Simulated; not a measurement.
# YSi2Ni2: further runs on the relaxed cell

One table from this session's results is given with a row withheld; the runs are named, their logs left out.

Program: an electronic-structure code. Level of theory: DFT PBE, scalar-relativistic, plane waves, PAW. These are calculated values, not measurements.

1 further run of the same task is left out (set aside as unsound or not needed).

## The structure to begin with

The structure is tetragonal, space group I4/mmm (No. 139). Conventional cell: a = 3.970 Å, b = 3.970 Å, c = 9.549 Å, α = 90.00°, β = 90.00°, γ = 90.00°. Y (site symmetry 4/mmm) is surrounded by 8 Si at 3.06 Å and 8 Ni at 3.10 Å. Si (site symmetry 4mm) has 4 Ni at 2.31 Å and 1 Si at 2.43 Å and 4 Y at 3.06 Å as nearest neighbours. Around Ni (site symmetry -4m2) lie 4 Si at 2.31 Å.

Structure file:

```cif
data_structure
_symmetry_space_group_name_H-M 'I4/mmm'
_symmetry_Int_Tables_number 139
_cell_length_a 3.9699
_cell_length_b 3.9699
_cell_length_c 9.5491
_cell_angle_alpha 90.000
_cell_angle_beta 90.000
_cell_angle_gamma 90.000
_cell_volume 150.50
loop_
_atom_site_label
_atom_site_type_symbol
_atom_site_symmetry_multiplicity
_atom_site_Wyckoff_symbol
_atom_site_fract_x
_atom_site_fract_y
_atom_site_fract_z
_atom_site_occupancy
Y1 Y 2 a 0.00000 0.00000 0.00000 1
Si1 Si 4 e 0.00000 0.00000 0.37295 1
Ni1 Ni 4 d 0.00000 0.50000 0.25000 1
```

It is the result of an earlier relaxation at this level (volume 15.05 Å³/atom; gap on the mesh: none (metal)).

Set-up of the first run:

File input.yaml:

```yaml
crystal:
  lattice:
    - [-1.9649197265, 1.9649197265, 4.7263150956]
    - [1.9649197265, -1.9649197265, 4.7263150956]
    - [1.9649197265, 1.9649197265, -4.7263150956]
  atoms:
    - { symbol: "Y", position: [0.0, 0.0, 0.0] }
    - { symbol: Si, position: [0.3729512311, 0.3729512311, 0.0] }
    - { symbol: Si, position: [0.6270487689, 0.6270487689, 0.0] }
    - { symbol: Ni, position: [0.75, 0.25, 0.5] }
    - { symbol: Ni, position: [0.25, 0.75, 0.5] }
basis:
  ecutwfc: 420
kpoints:
  mp_grid: { grid: [12, 12, 12] }
hamiltonian:
  xc: pbe
scf:
  occupations: { method: gaussian, width: 0.1 }
output:
  forces: true
  stress: true
  eigenvalues: true
relax:
  adjacent_minimum: "off"
  f_tol: 0.01
  max_steps: 30
  cell: { stress_tol: 0.1, fix: [volume] }
```

Among the steps run: Point at V/V0 = 0.97; Point at V/V0 = 1.03; Volume × 0.94; Point at V/V0 = 1.06; Point at V/V0 = 0.91; Point at V/V0 = 1.10; Volume × 0.88.

One table of the session follows, with a row left open; its other results are not shown here.

It belongs to the step «Energy against volume». 

| volume (Å³/atom) | energy above the lowest point (meV/atom) | pressure (GPa) |
| --- | --- | --- |
| 13.244 | 115.6 | 23.00 |
| 13.695 | 61.2 | 15.78 |
| 14.147 | 25.7 | 9.64 |
| 14.598 | 6.1 | 4.43 |
| 15.050 | 0.0 | 0.00 |
| 15.501 | 5.4 | -3.76 |
| 15.953 | ? | ? |
| 16.555 | 53.6 | -10.44 |

Estimate the missing values for volume (Å³/atom) = 15.953.

Worked estimate for «energy above the lowest point (meV/atom)». A straight line through the neighbours (15.501, 5.4) and (16.555, 53.6) gives 5.4 + (53.6 − 5.4) × (15.953 − 15.501) / (16.555 − 15.501) = 26.1; a parabola fitted to 3 rows on both sides gives 20.0.

**Answer.** energy above the lowest point (meV/atom): 20.7; pressure (GPa): -6.95. In «energy above the lowest point (meV/atom)» the line misses by +5.4 and the parabola by -0.7.

To keep in mind: Spin polarisation is off in the runs that give these values; a magnetic solution could lie lower.

Wall-clock times with 5 atoms in the input, where recorded: PBE fixed-volume relaxation (7 runs), 84 s to 1.9 min each on one thread (processor not recorded); PBE cell relaxation, 3.6 min on one thread of Arm Neoverse V1. Launch command of the longest: `dft run input.yaml --threads 1 --pin off --max-ram 2560MiB --backend cpu --events-out ev --progress --plain --runs-dir out`. This isn't a like-for-like benchmark. Some hosts were shared, so the times are rough. The program was a development build.
